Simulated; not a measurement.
## MnHg: zone-centre modes under pressure

MnHg, Pm-3m, a = 3.241 Å. The structure is a COD entry; whether it is the stable form wasn't checked. The program: PBEsol, PAW, 420 eV, Γ-centred 12×12×12 mesh on 2 atoms, Gaussian smearing 0.20 eV; collinear spin, largest moment 3.7 μB. Cell and atoms are relaxed at each pressure with the symmetry kept; optical modes at Γ by linear response, in cm⁻¹, the highest.

| P (GPa) | V (Å³/atom) | ω1 |
| --- | --- | --- |
| 0 | 17.018 | 158.4 |
| 8 | 15.816 | 186.3 |
| 25 | 14.242 | ? |

Q: Get the mode's Grüneisen parameter γ = −d ln ω/d ln V from the other rows and predict the missing frequency.

A: ln(V/V0) = 0.0000, -0.0732, -0.1781; a line through ln(ω/ω0) of the 2 known rows gives ω1: γ = 2.216, predicted 235.0, computed 227.8. The miss is 3.2 %: γ isn't constant over this range. In a metal these frequencies hang on the mesh and smearing.

Only parallel moments were tried here. The mesh isn't the same in all rows (12×12×12, 14×14×14). Spin–orbit coupling is left out, which can shift energies with elements as heavy as these.

Cost: 3 runs of about 5.6 core-minutes in all, on Arm Neoverse V2 (shared hosts).